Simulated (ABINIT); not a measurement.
A run of ABINIT 10.8.3 (patched build) is set up as follows.

File run.abi:

```
# Datasets: one volume each
ndtset 7
getwfk -1
scalecart1 3*0.9795861087
scalecart2 3*0.9864848297
scalecart3 3*0.9932883884
scalecart4 3*1.0000000000
scalecart5 3*1.0066227096
scalecart6 3*1.0131594038
scalecart7 3*1.0196128224

# Pseudopotentials
pp_dirpath "./"
pseudos "Te.GGA_PBE-JTH.xml, Be.GGA_PBE-JTH.xml"

# Structure
acell 3*1.0 Angstrom
rprim
     0.0000000000     2.7700000000     2.7700000000
     2.7700000000     0.0000000000     2.7700000000
     2.7700000000     2.7700000000     0.0000000000
ntypat 2
znucl 52 4
natom 2
typat 1 2
xred
     0.7500000000     0.7500000000     0.7500000000
     0.0000000000     0.0000000000     0.0000000000

# Plane-wave basis
ecut 10.0
pawecutdg 20.0

# k points
kptopt 1
ngkpt 8 8 8
nshiftk 1
shiftk 0.0 0.0 0.0

# Exchange and correlation
ixc 11

# Bands and occupations
nband 9
occopt 3
tsmear 0.00183747

# SCF cycle
nstep 100
tolvrs 1.0e-9

# Output
iomode 3
prtwf 1
prtden 0
prteig 0
prtebands 0
enunit 1
```

Potentials or basis: JTH PAW PBE v2.0.

Run with:

```sh
$ abinit run.abi > log 2>&1
```

Problem. What does it give for the equilibrium volume?

Solution. 22.76 Å³/atom (rough: see the caveat).

Problem. Predict the bulk modulus.

Solution. 57 GPa (rough).

Energy against volume, from the lowest point:
```csv
volume (Å³/atom),energy (meV/atom)
19.979,74.24
20.404,55.60
20.829,29.89
21.254,22.96
21.679,8.02
22.104,5.86
22.529,0.00
```

Caveat: the cutoff is too short for stress, so the log's stress isn't used; pressures at fixed basis lie under the slope of the energies; the fit is doubtful: noisy points or a state that changes with volume; the minimum lies near or beyond the end of the volumes run. The run has no spin-orbit coupling, so splittings on Te are missing.

Timing: the PBE equation of state behind this (2 atoms in its input) took 44 s of wall time on one thread of Arm Neoverse N1. The host was shared with other jobs.
